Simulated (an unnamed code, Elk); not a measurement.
Code against code: TlCl (Pm-3m)

```
Tl Cl
1.0
     3.83400    0.00000    0.00000
     0.00000    3.83400    0.00000
     0.00000    0.00000    3.83400
Tl Cl
1 1
Direct
  0.00000 0.00000 0.00000
  0.50000 0.50000 0.50000
```

Cell and positions are as listed in the database, not relaxed. Both programs use PBEsol, scalar-relativistic bands, a 6×6×6 mesh for the density and a 12×12×12 mesh for the levels. Elk 11.2.3 with local patches: APW+lo, RKmax 7.5, extra and conduction local orbitals on the fine mesh. The unnamed code: LAPW with a basis error target of 1 meV/atom.

**Question.** Elk gives a gap of 1.941 eV and a least direct gap of 1.941 eV on the mesh. What does the unnamed code give?

**Answer.** 1.932 and 1.932 eV: differences of -9 and -9 meV.

**Question.** How do the interband spectra along x compare, as means of ε₂ over windows of 3 eV (independent particles; Gaussian lines of σ = 0.15 eV in the unnamed code, Lorentzian lines of half width 0.11 eV in Elk)?

**Answer.** 

| window (eV) | Elk | unnamed code | unnamed code/Elk |
| --- | --- | --- | --- |
| 3 to 6 | 6.78 | 7.10 | 1.05 |
| 6 to 9 | 3.73 | 3.71 | 0.99 |
| 9 to 12 | 1.88 | 1.87 | 1.00 |
| 12 to 15 | 1.58 | 1.60 | 1.01 |
| 15 to 18 | 1.04 | 1.04 | 1.00 |

Lorentzian tails move some weight between windows, most of all next to a gap or a strong peak.

No band mass at Γ could be compared: the edges lie elsewhere.

Known limits: no spin-orbit coupling on heavy atoms; two errors of opposite sign act on the gap: semilocal levels put it low, and leaving out spin-orbit coupling puts it high by tenths of an eV; an audit marked the listed cell as up to 0.3 per cent off later refinements.

Cost (inputs of 2 atoms), wall time on one thread of Arm Neoverse V1: PBEsol band structure in the unnamed code, 79 s. Time covers all that its run computed. The hosts were shared with other jobs. The unnamed code was a development build.
